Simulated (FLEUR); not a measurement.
# MoPd (P-6m2) in FLEUR: a series of runs, part 2 of 2

FLEUR MaX-R8.1 (later development tree). The steps go on from the part before.

## (5) Equation of state, SCAN, 15.43 Å³/atom

Changes to inp.xml since step 4:

```diff
@@ -27,3 +27,3 @@
       <xi:include xmlns:xi="http://www.w3.org/2001/XInclude" href="sym.xml"> </xi:include>
-      <bulkLattice scale="0.9864848297">
+      <bulkLattice scale="1.0000000000">
          <bravaisMatrix>
```

Started as:

```bash
$ inpgen -f crystal.txt -profile fastHighL
$ # inp.xml edited to the form shown
$ fleur_MPI
```

Wall time 81 s (1 thread of Arm Neoverse V2, shared host); peak memory 0.11 GiB.

Results (log left out):

| Quantity | Value |
| --- | --- |
| Free energy | -247559.9965 eV |
| Band gap on the k mesh | none (metal or under the smearing width) |
| Valence electrons inside the program's atomic spheres | Pd 16.56; Mo 11.73 (radii Pd 2.37, Mo 2.37 bohr) |

Caveat: the meta-GGA is that of a development version, with a GGA for the radial functions and cores and without core tails.

## (6) Equation of state, SCAN, 16.05 Å³/atom (volume scaled by 1.04)

Changes to inp.xml since step 5:

```diff
@@ -27,3 +27,3 @@
       <xi:include xmlns:xi="http://www.w3.org/2001/XInclude" href="sym.xml"> </xi:include>
-      <bulkLattice scale="1.0000000000">
+      <bulkLattice scale="1.0131594038">
          <bravaisMatrix>
```

Potentials or basis: all-electron, FLAPW.

Started as:

```bash
$ inpgen -f crystal.txt -profile fastHighL
$ # inp.xml edited to the form shown
$ fleur_MPI
```

It took 85 s on 1 thread of Arm Neoverse V2, shared host; peak memory 0.11 GiB.

It converged, with:

* Free energy: -247559.8995 eV
* Band gap on the k mesh: none (metal or under the smearing width)
* Valence electrons inside the program's atomic spheres: Pd 16.51; Mo 11.67 (radii Pd 2.37, Mo 2.37 bohr)

Caveat: the meta-GGA is that of a development version, with a GGA for the radial functions and cores and without core tails.

## (7) Equation of state, SCAN, 16.36 Å³/atom (volume scaled by 1.06)

Changes to inp.xml since step 6:

```diff
@@ -27,3 +27,3 @@
       <xi:include xmlns:xi="http://www.w3.org/2001/XInclude" href="sym.xml"> </xi:include>
-      <bulkLattice scale="1.0131594038">
+      <bulkLattice scale="1.0196128224">
          <bravaisMatrix>
```

Started as:

```bash
$ inpgen -f crystal.txt -profile fastHighL
$ # inp.xml edited to the form shown
$ fleur_MPI
```

It took 87 s on 1 thread of Arm Neoverse V2, shared host; peak memory 0.11 GiB.

It converged, with:

- Free energy: -247559.8311 eV
- Band gap on the k mesh: none (metal or under the smearing width)
- Valence electrons inside the program's atomic spheres: Pd 16.49; Mo 11.64 (radii Pd 2.37, Mo 2.37 bohr)

Caveat: the meta-GGA is that of a development version, with a GGA for the radial functions and cores and without core tails.

## (8) Equation of state, SCAN

Potentials or basis: all-electron, FLAPW.

No new run: the results of the series are fitted here.

What came out:

```yaml
Equilibrium_volume: 14.86 Å³/atom
Bulk_modulus_at_fixed_shape_and_positions: 253 GPa
```

Energy against volume, from the lowest point:
| volume (Å³/atom) | energy (meV/atom) |
| --- | --- |
| 14.508 | 6.83 |
| 14.817 | 0.00 |
| 15.434 | 16.10 |
| 16.052 | 64.60 |
| 16.361 | 98.78 |

Caveat: the meta-GGA is that of a development version, with a GGA for the radial functions and cores and without core tails; the cell was scaled at fixed shape and fractional positions, which overstates the stiffness of a crystal with free parameters, most of all of layers and chains.
